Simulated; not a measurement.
# SCF convergence of InGaAs2 against the mixing step

Method: DFT PBE, scalar-relativistic, plane waves, PAW.

```
In Ga As
1.0
     2.11442    1.22076    6.90051
    -2.11442    1.22076    6.90051
     0.00000   -2.44152    6.90051
In Ga As
1 1 2
Direct
  0.62486 0.62486 0.62486
  0.12479 0.12479 0.12479
  0.00475 0.00475 0.00475
  0.49560 0.49560 0.49560
```

The plane-wave cutoff is 420 eV. The Γ-centred k-mesh is 12×12×12. The occupation rule is Gaussian smearing, 0.1 eV and the spin treatment is unpolarised.

Each run starts from superposed atomic densities and uses the program's default quasi-Newton mixer with a history of 8 with its automatic preconditioner, at most 120 iterations and the default threshold on the density residual; only the mixing step differs.

| mixing step | iterations | converged | density residual (eV) at iterations 1, 3, 5 |
| --- | --- | --- | --- |
| 0.05 | 10 | yes | 1.6 0.052 0.0032 |
| 0.1 | 10 | yes | 1.6 0.043 0.0017 |
| 0.2 | 10 | yes | 1.6 0.038 0.0007 |
| 0.6 | 9 | yes | 1.6 0.033 0.00088 |
| 1 | 12 | yes | 1.6 0.043 0.0033 |

Cost: 5 runs of about 6.8 core-minutes in all, on Arm Neoverse V1 (shared hosts).